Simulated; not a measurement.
The system is YbNi2.

```
Yb Ni
1.0
     0.00000    3.54950    3.54950
     3.54950    0.00000    3.54950
     3.54950    3.54950    0.00000
Yb Ni
2 4
Direct
  0.75000 0.75000 0.75000
  0.50000 0.50000 0.50000
  0.12500 0.62500 0.12500
  0.12500 0.12500 0.62500
  0.62500 0.12500 0.12500
  0.12500 0.12500 0.12500
```

* Program: an electronic-structure code
* Task: relaxation of cell and atoms
* Functional: BLYP
* Dispersion: D3(BJ)
* Potentials or basis: built-in PAW
* Cutoff: 420 eV (not typed: the program's choice for these potentials)
* k mesh: 7 × 7 × 7
* Occupations: fermi-dirac, width 0.05 eV
* Spin: collinear spin, ferromagnetic start
* Starting moments: [1.0, 1.0, 1.0, 1.0, 1.0, 1.0] μB

At the start: volume 14.91 Å³/atom.

**Question.** Where does the relaxation end?

**Answer.** It ends after 4 steps and the volume is 14.33 Å³/atom (-3.9 %); space group Fd-3m (No. 227, to 0.05 Å); moment 0.00 μB per cell.

The path:
| step | energy change (eV) | largest force (eV/Å) | volume (Å³) |
| --- | --- | --- | --- |
| 1 | 0.0000 | 0.0000 | 89.44 |
| 2 | -0.0515 | 0.0000 | 86.15 |
| 3 | -0.0517 | 0.0000 | 85.98 |
| 4 | -0.0506 | 0.0000 | 85.98 |

Final structure:
```
Yb Ni
1.0
     0.00000    3.50307    3.50307
     3.50307    0.00000    3.50307
     3.50307    3.50307    0.00000
Yb Ni
2 4
Direct
  0.75000 0.75000 0.75000
  0.50000 0.50000 0.50000
  0.12500 0.62500 0.12500
  0.12500 0.12500 0.62500
  0.62500 0.12500 0.12500
  0.12500 0.12500 0.12500
```

Caveat: the plane-wave basis is chosen anew once the cell has moved, so the energies of steps on either side of that aren't comparable; without U or exact exchange the f levels are misplaced, which can close gaps and shift moments and volumes; pairwise dispersion overbinds metals, which lowers pressure and volume; the PAW data sets come from PBE, with cores solved anew for the run's functional, which leaves a small shift of forces and pressure; the starting moments weren't kept.

Cost: the BLYP+D3(BJ) cell relaxation behind this (6 atoms in its input) took 3.8 min on 2 threads of Intel Xeon at 2.5 GHz (Skylake/Cascade Lake), with a peak memory of 0.63 GiB. The command was `dft run input.yaml --threads 2 --pin off --max-ram 5632MiB --backend cpu --events-out ev --progress --plain --runs-dir out`. The host was shared, so the time is rough. The program was a development build.
